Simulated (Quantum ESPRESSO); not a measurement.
TiAu:

```
Au Ti
1.0
     2.98648    0.00000    0.00000
    -1.49324    2.58636    0.00000
     0.00000    0.00000    4.55402
Au Ti
1 1
Direct
  0.33333 0.66667 0.50000
  0.00000 0.00000 0.00000
```

Measurements of this composition are mostly on another form, of space group No. 51.

Base run:

```yaml
Program: Quantum ESPRESSO 7.5
Functional: PBE
Potentials_or_basis: SSSP 1.3 efficiency PBE
Cutoff: 816 eV
Density_cutoff: 5987 eV
k_mesh: 10 × 10 × 6
Occupations: fermi-dirac, width 0.05 eV
Spin: no spin polarisation
```

Its results: band gap on the k mesh none (metal or under the smearing width); pressure -1.5 GPa.

Question: The run is repeated on the same cell with these changes: functional from PBE to PBEsol; potentials or basis from SSSP 1.3 efficiency PBE to GBRV 1.5 PBEsol; cutoff from 816 eV to 612 eV; density cutoff from 5987 eV to 4898 eV; valence electrons from 31 to 23. What comes out?

Answer: Band gap on the k mesh none (metal or under the smearing width); pressure -7.5 GPa.

Caveats: spin-orbit coupling is left out, which moves the levels of the heavy elements (some runs).

Wall time of the runs with 2 atoms in the input: PBEsol band structure, 27 s on 2 MPI ranks of Arm Neoverse V2; PBE single point, 44 s on one thread of Intel Xeon 6975P-C (Granite Rapids). The times give a sense of scale, and aren't a controlled comparison. The hosts were shared, so the times are rough.
